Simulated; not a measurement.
# Compressing KMnF3: a fit and a missing row

KMnF3, Pm-3m, a = 4.277 Å. The structure is a COD entry; whether it is the stable form wasn't checked. The program: PBE+U, PAW, 420 eV, Γ-centred 6×6×6 mesh on 5 atoms, Gaussian smearing 0.02 eV; U_eff Mn 3.90 eV; collinear spin, largest moment 4.3 μB. Symmetry fixes shape and atoms, so the cell is only scaled; pressure is positive in compression.

```tsv
V (Å³/atom)	P (GPa)
13.770	?
14.239	7.00
14.709	4.27
15.178	1.97
15.648	0.02
16.117	-1.63
16.587	-3.03
17.212	-4.56
```

Question: Take V0 = 15.648 Å³/atom, count pressures from its P0 = 0.02 GPa, fit the third-order Birch–Murnaghan form to the other rows, and predict the missing pressure.

Answer: With the Eulerian strain f = ½[(V0/V)^(2/3) − 1] and y = (P − P0)/[3f(1 + 2f)^(5/2)], the form is the line y = B0 + 1.5 B0 (B0′ − 4) f. Rows (f, y): 0.03246, 61.2; 0.02106, 60.7; 0.01027, 60.2; -0.00975, 59.3; -0.01905, 58.8; -0.03077, 58.2. Means f = 0.0007033, y = 59.733; Σ(Δf)² = 0.003004, ΣΔfΔy = 0.1419; the slope is their ratio. y = 59.70 + 47.24 f GPa, so B0 = 59.7 GPa and B0′ = 4 + 2 × (47.24)/(3 × 59.70) = 4.53. At V = 13.770, f = 0.04449, y = 61.80 and P = 10.23 GPa. The run gave 10.24 GPa, so the fit is 0.01 GPa too low, a small miss on the scale of the series.

The state reached may not be the lowest one. The cell holds one magnetic atom, so it can only be ferromagnetic; an antiferromagnetic order may lie lower.

Symmetry holds off the tilts and polar distortions that many cubic perovskites undergo.

Cost: 8 runs of about 2.3 core-minutes in all, on Arm Neoverse V1 (shared hosts).